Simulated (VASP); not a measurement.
Here is a VASP 6.6.1 calculation.

INCAR

```
  ALGO = Normal
  EDIFF = 1E-7
  EDIFFG = -0.02
  ENCUT = 580
  GGA = PE
  IBRION = 2
  ISIF = 3
  ISMEAR = -1
  LASPH = T
  LCHARG = F
  LREAL = F
  LWAVE = F
  NELM = 80
  NSW = 40
  PREC = Accurate
  SIGMA = 0.05
```

KPOINTS

```
k-points
0
Gamma
  8 8 4
```

Contents of POSCAR:

```
GaAs
1.0
    3.9935904432      0.0000000000      0.0000000000
   -1.9967952216      3.4585507761      0.0000000000
    0.0000000000      0.0000000000      6.5861091900
As Ga
2 2
Direct
    0.6666666667      0.3333333333      0.8740159000
    0.3333333333      0.6666666667      0.3740159000
    0.6666666667      0.3333333333      0.4999841000
    0.3333333333      0.6666666667      0.9999841000
```

Potentials or basis: VASP PAW PBE potentials, release 54 (As, Ga).

The run is started by

```bash
$ cat potpaw_PBE.54/As/POTCAR potpaw_PBE.54/Ga/POTCAR > POTCAR
$ mpirun -np 1 vasp_std > vasp.out
```

Q: What does it give for the relaxed volume?

A: 23.90 Å³/atom.

Q: Estimate the relaxed cell.

A: a = 4.061 Å, b = 4.061 Å, c = 6.693 Å, α = 90.00°, β = 90.00°, γ = 120.00°.

Forces in eV/Å, atoms in the order of the input:
```
As   0.000  0.000  0.013
As   0.000  0.000  0.013
Ga   0.000  0.000 -0.013
Ga   0.000  0.000 -0.013
```

Cost: the PBE cell relaxation behind this (4 atoms in its input) took 2.1 min of wall time on one MPI rank of AMD EPYC 7R43 (Zen 3). The host was shared with other jobs, which can slow a run.
